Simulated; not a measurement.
Every step of a relaxation of Pt2W

DFT, PBE, PAW with the program's default frozen-core files, scalar-relativistic; a Γ-centred 16×16×16 k mesh, Fermi–Dirac smearing of 0.05 eV, no spin polarisation. The run relaxes cell and atoms at a target pressure of 0 GPa.

Command: `dft run input.yaml --threads 1 --pin off --max-ram 3072MiB --backend cpu --events-out ev --progress --plain --runs-dir out` It took 3.1 min on 1 thread of Arm Neoverse V1 (shared host), peak memory 0.84 GiB.

PAW: frozen-core files, cutoff 420 eV; forces are relaxed below 0.005 eV/Å.

Each step lists its free energy a cell above the last geometry, the pressure, the cell vectors (Å), and Cartesian positions (Å) with forces (eV/Å).

The first step:

```
step 1  dF = 11.77 meV  P = 5.03 GPa
  cell -1.3864 1.9822 4.1533  1.3864 -1.9822 4.1533  1.3864 1.9822 -4.1533
  Pt 0.0000 0.0000 5.5091   0.0000 0.0000 0.0065
  Pt 0.0000 0.0000 2.7974   0.0000 0.0000 -0.0065
  W 0.0000 0.0000 0.0000   0.0000 0.0000 0.0000
```

Spin–orbit coupling is left out, which matters for the heavy atoms.

Problem. Where does the relaxation end, and by which steps?

Solution. After 4 geometries, with conventional a, b, c = 2.794, 3.978, 8.354 Å, at 15.475 Å³/atom (+1.69 % against the start) in space group Immm, with a shortest distance of 2.724 Å. The further steps:
```
step 2  dF = 59.16 meV  P = -10.00 GPa  (not accepted)
  cell -1.4162 2.0137 4.2272  1.4162 -2.0137 4.2272  1.4162 2.0137 -4.2272
  Pt 0.0000 0.0000 5.6021   0.0000 0.0000 0.0001
  Pt 0.0000 0.0000 2.8523   0.0000 0.0000 -0.0001
  W 0.0000 0.0000 0.0000   0.0000 0.0000 0.0000
step 3  dF = 0.11 meV  P = -0.38 GPa
  cell -1.3977 1.9900 4.1783  1.3977 -1.9900 4.1783  1.3977 1.9900 -4.1783
  Pt 0.0000 0.0000 5.5409   0.0000 0.0000 0.0019
  Pt 0.0000 0.0000 2.8158   0.0000 0.0000 -0.0019
  W 0.0000 0.0000 0.0000   0.0000 0.0000 0.0000
step 4  dF = 0.00 meV  P = -0.02 GPa
  cell -1.3972 1.9888 4.1768  1.3972 -1.9888 4.1768  1.3972 1.9888 -4.1768
  Pt 0.0000 0.0000 5.5391   0.0000 0.0000 0.0003
  Pt 0.0000 0.0000 2.8146   0.0000 0.0000 -0.0003
  W 0.0000 0.0000 0.0000   0.0000 0.0000 0.0000
step 5  dF = -0.36 meV  P = -0.02 GPa  (same geometry on a basis chosen anew; earlier energies don't compare to the last digit)
  cell -1.3972 1.9888 4.1768  1.3972 -1.9888 4.1768  1.3972 1.9888 -4.1768
  Pt 0.0000 0.0000 5.5391   0.0000 0.0000 0.0002
  Pt 0.0000 0.0000 2.8146   0.0000 0.0000 -0.0002
  W 0.0000 0.0000 0.0000   0.0000 0.0000 0.0000
```
